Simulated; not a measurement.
The cell is In2S3 (R-3c) from a database structure; cell and atoms were relaxed with r2SCAN. It is trigonal, R-3c (No. 167); a = 6.603 Å, c = 17.719 Å in the conventional setting, 22.30 Å³ an atom. In is surrounded by 6 S at 2.57–2.71 Å; S is surrounded by 4 In at 2.57–2.71 Å.

The questions ask for values computed with an electronic-structure code on this geometry. The values are computed, spin-unpolarised, and not measurements.

(1) What gap does LDA give, and where are the band edges?

(2) What does PBE give for the gap (6×6×6 mesh)?

(3) What does HSE06 give for the gap (4×4×4 mesh)?

(4) Order these levels by the gap that they give, smallest first.
A. PBE
B. DDH-PBE0
C. HSE06
D. PBE0
E. LDA
F. r2SCAN

(5) How strongly does the crystal screen a field with clamped ions (r2SCAN)?

Results:

(1) With LDA the valence top lies at Γ–S₀ (0.45 of the way from Γ) and the conduction bottom at Γ, 0.19 eV higher; the smallest vertical gap, at Γ, is 0.41 eV.

(2) The PBE gap is indirect, 0.45 eV (Γ–S₀ (0.45 of the way from Γ) to Γ), below the direct gap of 0.67 eV at Γ. The gap differs by +0.26 eV from LDA's.

(3) HSE06 gives an indirect gap of 1.39 eV, from Γ–S₀ (0.45 of the way from Γ) to Γ; the least direct gap is 1.62 eV at Γ. The gap differs by +1.20 eV from LDA's.

(4) E (0.19 eV), A (0.45 eV), F (1.01 eV), B (1.09 eV), C (1.39 eV), D (2.02 eV).

(5) ε∞: 7.94 along x and y, 7.82 along z. Born charges, averaged over directions: In +3.87, S -2.58 e. The program notes that the ground state's band table doesn't vouch for all the bands that the response reads.

No spin-orbit coupling is included; it can move band edges with weight on the heavy atoms by tenths of an eV.

Where an edge lies off the special points, it is a point of the mesh or the k point where a search put PBE's edge or least direct gap, reused for the other functionals, whose own edges may lie a little apart; PBE's own value is read along its path and can be a few hundredths of an eV high.

Set aside, since their points miss a band edge that the other levels read or their mesh is too coarse: LC-ωPBE.

Time and hardware: 10 timed runs behind this (inputs of 10 atoms) needed 9.8 s to 2.6 min of wall time each (median 57 s), on 2 threads of AMD EPYC 7R13 (Zen 3), plus one NVIDIA H100 GPU for 5 of the runs. Among them: LDA single point, 9.8 s on 2 threads; PBE band structure, 14 s on 2 threads; PBE relaxation, 18 s on 2 threads; r2SCAN relaxation, 39 s on 2 threads; PBE0 single point, 2 min on one NVIDIA H100 GPU, with 2 threads; HSE06 single point, 2.1 min on one NVIDIA H100 GPU, with 2 threads. The times give a sense of scale, and aren't a controlled comparison. The hosts were shared, so the times are rough. The program was a development build.
